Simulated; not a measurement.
Computed with DFT PBE, scalar-relativistic, plane waves, PAW. Settings: cutoff 420 eV, Γ-centred meshes spaced at most about 0.3 Å⁻¹ (2π included), Gaussian smearing. No spin polarisation in the final relaxations.

These are static total energies at zero pressure. Lower structures may exist.

**Question.** Which of these relaxed structures of SnCl₂ is the lowest in energy?
A.

```
CELL_PARAMETERS angstrom
6.81767 0.00000 0.00000
0.00000 6.81767 0.00000
0.00000 0.00000 4.04667
ATOMIC_POSITIONS crystal
Sn 0.00000 0.00000 0.50000
Sn 0.50000 0.50000 0.50000
Cl 0.26044 0.76044 0.16251
Cl 0.73956 0.23956 0.16251
Cl 0.76044 0.73956 0.83749
Cl 0.23956 0.26044 0.83749
```

B.

```
CELL_PARAMETERS angstrom
3.61567 0.00000 0.00000
0.00000 3.61567 0.00000
0.00000 0.00000 7.60362
ATOMIC_POSITIONS crystal
Sn 0.00000 0.00000 0.00000
Cl 0.50000 0.50000 0.21388
Cl 0.50000 0.50000 0.78612
```

C.

```
CELL_PARAMETERS angstrom
8.13667 0.00000 0.00000
0.00000 4.31797 0.00000
0.00000 0.00000 10.33994
ATOMIC_POSITIONS crystal
Sn 0.22736 0.25000 0.95322
Sn 0.77264 0.75000 0.04678
Sn 0.72736 0.25000 0.54678
Sn 0.27264 0.75000 0.45322
Cl 0.00848 0.25000 0.13925
Cl 0.99152 0.75000 0.86075
Cl 0.50848 0.25000 0.36075
Cl 0.49152 0.75000 0.63925
Cl 0.64550 0.25000 0.91218
Cl 0.35450 0.75000 0.08782
Cl 0.14550 0.25000 0.58782
Cl 0.85450 0.75000 0.41218
```

D.

```
CELL_PARAMETERS angstrom
5.19175 0.00000 0.00000
-2.59588 4.49619 0.00000
0.00000 0.00000 7.06303
ATOMIC_POSITIONS crystal
Sn 0.00000 0.00000 0.55931
Cl 0.33333 0.66667 0.56426
Cl 0.66667 0.33333 0.56426
```

**Answer.** C. It has space group Pnma (No. 62); the next, A, with space group P-42_1m (No. 113), lies 125 meV/atom higher. Counting Cl atoms around Sn (those within 1.25 times the shortest such distance or 1.15 times the sum of covalent radii, 1.27 where that leaves under three; a plus sign parts nearer from farther groups), the lowest has Sn 3+2 and the next has Sn 4.

Weakly bound directions are ill-defined at this level, which has no dispersion term (Pnma, P-42_1m, P4/mmm, P6mm), and this can change margins and order among such cells. The Pnma cell at 30.3 Å³/atom was relaxed from a cell as deposited in COD. With atoms moved at random, Pnma came back. Other cells relaxed within their symmetry can be saddle points. Some candidate types were left out of the draw beforehand, so a known form may be missing.

Time and hardware: 4 of the runs behind this (PBE cell relaxation; inputs of 3 to 12 atoms) took 9.8 to 74 s of wall time each, on one thread of Intel Xeon Platinum 8488C (Sapphire Rapids). Launch command: `dft run input.yaml --threads 1 --pin off --max-ram 2560MiB --backend cpu --events-out ev --progress --plain --runs-dir out`. The hosts were shared, so the times are rough. The program was a development build.
